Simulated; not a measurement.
**CsBr under changes of volume**

One of the cells (40.468 Å³/atom); the others are scaled copies at fixed shape and fractional positions:

```
Cs Br
1.0
     4.32562    0.00000    0.00000
     0.00000    4.32562    0.00000
     0.00000    0.00000    4.32562
Cs Br
1 1
Cartesian
  0.0000 0.0000 0.0000
  2.1628 2.1628 2.1628
```

The cell comes from a database or a generator and needn't be the stable form of this composition.

```yaml
Program: an electronic-structure code
Functional: PBEsol
Potentials_or_basis: all-electron LAPW, scalar-relativistic
Cutoff: 100 eV (chosen from the basis error)
Basis_error_allowed: 0.001 eV/atom
k_mesh: 6 × 6 × 6
Occupations: fermi-dirac, width 0.05 eV
Spin: no spin polarisation
```

| volume (Å³/atom) | energy over the lowest point (meV/atom) | pressure (GPa) | gap on the mesh (eV) |
| --- | --- | --- | --- |
| 38.040 | 0.00 | 0.1 | 4.46 |
| 38.850 | 0.55 | -0.3 | 4.38 |
| 39.659 | 2.61 | -0.5 | 4.31 |
| 40.468 | ? | ? | ? |
| 41.278 | 10.55 | -1.0 | 4.16 |
| 42.087 | 16.10 | -1.2 | 4.09 |
| 42.896 | 22.53 | -1.4 | 4.03 |

Task: What does the run at 40.468 Å³/atom give?

Result: Energy over the lowest point 5.99 meV/atom; pressure -0.8 GPa; gap on the mesh 4.23 eV.

Worked out: A Birch-Murnaghan fit of order 3 (a polynomial in V^(-2/3)) to the other rows has its minimum at 38.17 Å³/atom with B0 = V·E''(V) = 15.8 GPa and B' = 5.3. It gives 6.00 meV/atom at 40.468 Å³/atom, against the run's 5.99, and -dE/dV = -0.8 GPa, against -0.8. A straight line through the other rows of the gap, of slope -3.6 eV per unit of ln V, gives 4.23 eV, against the run's 4.23.

Energies are extrapolated to zero smearing.

Caveats: spin-orbit coupling is left out, which moves the levels of the heavy elements.

Cost: 7 timed runs behind this (PBEsol single point; inputs of 2 atoms) took 4.2 to 7.3 s of wall time each (median 6 s), on one thread of Intel Xeon at 2.7 GHz. Launch command: `dft run input.yaml --threads 1 --pin off --max-ram 3072MiB --backend cpu --events-out ev --progress --plain --runs-dir out`. The hosts were shared, and the program was a development build.
